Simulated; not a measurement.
## TaRu: one input, then a changed one

The cell is COD entry 1523017, as deposited and not checked against the literature; nothing was relaxed.

First run: DFT, PBE, all-electron LAPW, scalar-relativistic.

Command: `dft run input.yaml --threads 1 --pin off --max-ram 2048MiB --backend cpu --events-out ev --progress --plain --runs-dir out` The run took 76 s on 1 thread of AMD EPYC 7R43 64-Core Processor (Zen 3), with other jobs on the host, peak memory 0.77 GiB.

```yaml
crystal:
  lattice:
    - [3.053, 0.0, 0.0]
    - [0.0, 3.053, 0.0]
    - [0.0, 0.0, 3.389]
  atoms:
    - { symbol: Ta, position: [0.5, 0.5, 0.5] }
    - { symbol: Ru, position: [0.0, 0.0, 0.0] }
kpoints:
  mp_grid: { grid: [11, 11, 10] }
scf:
  occupations: { method: fermi_dirac, width: 0.05 }
hamiltonian:
  xc: pbe
  pseudopotentials:
    kind: all_electron
    lapw: { basis_error: 0.0005 }
    dirac_shells: { Ta: ["4p", "4d"], Ru: ["3p", "3d"] }
output:
  forces: true
  stress: true
  eigenvalues: true
```

Result: converged; pressure 3.49 GPa; 12 SCF iterations.

Spin polarisation is left out, and whether a magnetic state lies lower isn't shown here.

No spin–orbit coupling, which matters for the heavy atoms here.

The input is then changed:

```diff
@@ -5,10 +5,10 @@
     - [0.0, 0.0, 3.389]
   atoms:
-    - { symbol: Ta, position: [0.5, 0.5, 0.5] }
-    - { symbol: Ru, position: [0.0, 0.0, 0.0] }
+    - { symbol: Ta, position: [0.5, 0.5, 0.5], spin: 3.0 }
+    - { symbol: Ru, position: [0.0, 0.0, 0.0], spin: 3.0 }
 kpoints:
   mp_grid: { grid: [11, 11, 10] }
 scf:
-  occupations: { method: fermi_dirac, width: 0.05 }
+  occupations: { method: tetrahedron_uncorrected }
 hamiltonian:
   xc: pbe
@@ -21,3 +21,5 @@
   stress: true
   eigenvalues: true
+magnetization:
+  spin_polarized: true
```

(1) What does the second run give?

Answers

(1) It converged; pressure 3.87 GPa; moment 0.00 μB; 18 SCF iterations.
